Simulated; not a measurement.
## Several inputs for CeSiO₄

Cell: a structure deposited in the COD, its atoms then relaxed with PBE in this cell.

```cif
data_CeSiO4
_symmetry_space_group_name_H-M 'I4_1/amd:1'
_symmetry_Int_Tables_number 141
_cell_length_a 6.9564
_cell_length_b 6.9564
_cell_length_c 6.1953
_cell_angle_alpha 90.000
_cell_angle_beta 90.000
_cell_angle_gamma 90.000
loop_
_atom_site_label
_atom_site_type_symbol
_atom_site_symmetry_multiplicity
_atom_site_Wyckoff_symbol
_atom_site_fract_x
_atom_site_fract_y
_atom_site_fract_z
Ce Ce 4 a 0.0000 0.5000 0.2500
Si Si 4 b 0.5000 0.0000 0.2500
O O 16 h 0.5000 0.3194 0.8312
```

One atom of each set is listed; the run and its k-mesh use a cell of 12 atoms with edges of 5.81, 5.81, 5.81 Å.

Reference run. Level of theory: DFT, PBE, plane waves and PAW, scalar-relativistic, 420 eV cutoff, Γ-centred 4×4×4 k-points, Fermi–Dirac smearing 0.02 eV.

It gives V_zz (10²¹ V/m²) O 4.19 (η 0.54), Si -1.81 (η 0.00), among others. Each of these runs changes the input as listed (caps on SCF iterations aside):

A. scf.lower_state_search: not typed → standard; hamiltonian.xc: pbe → r2scan
B. total_charge: not typed → -1; hamiltonian.hubbard: not typed → {sites: [{species: Ce, l: f, u_eff: 5.0}], double_counting: amf}; kpoints.mp_grid.grid: [4, 4, 4] → [2, 2, 2]

Question: How does each run end, and how far do the gradients move?

Answer: 

```csv
run,O V_zz (η),Si V_zz (η),"largest change of a gradient tensor, all atoms",note
A,4.20 (0.51),-1.87 (0.00),0.39,converged; another functional; cutoff taken 500 eV
B,4.66 (0.20),-1.85 (0.00),8.74,converged; cell charge -1 on a uniform background; no gap left; mesh coarser than the reference's; odd number of electrons without spin polarisation
```

Run B moves them most, on Ce (V_zz from -0.052 to -8.79); against its own size the tensor moves most on O among sites above 0.3 (by 0.96, V_zz from 4.19 to 4.66).

In run A the shift comes from hamiltonian.xc: the other keys steer the path to self-consistency or leave the density as it is.

Run B changes total_charge, hamiltonian.hubbard, kpoints.mp_grid.grid together, so the table can't tell their shares apart.

On the reference run: At this cell the PBE pressure is 7 GPa, so with PBE the cell would grow if it were relaxed. Without spin–orbit coupling the gradients at and beside Ce can be off by some per cent, at some sites by more.

Cost: 3 timed runs behind this (inputs of 12 atoms) took 11 to 43 s of wall time each, on one thread of Intel Xeon at 2.7 GHz. Launch command: `dft run input.yaml --threads 1 --pin off --max-ram 3072MiB --backend cpu --events-out ev --progress --plain --runs-dir out`. The hosts were shared, and the program was a development build.
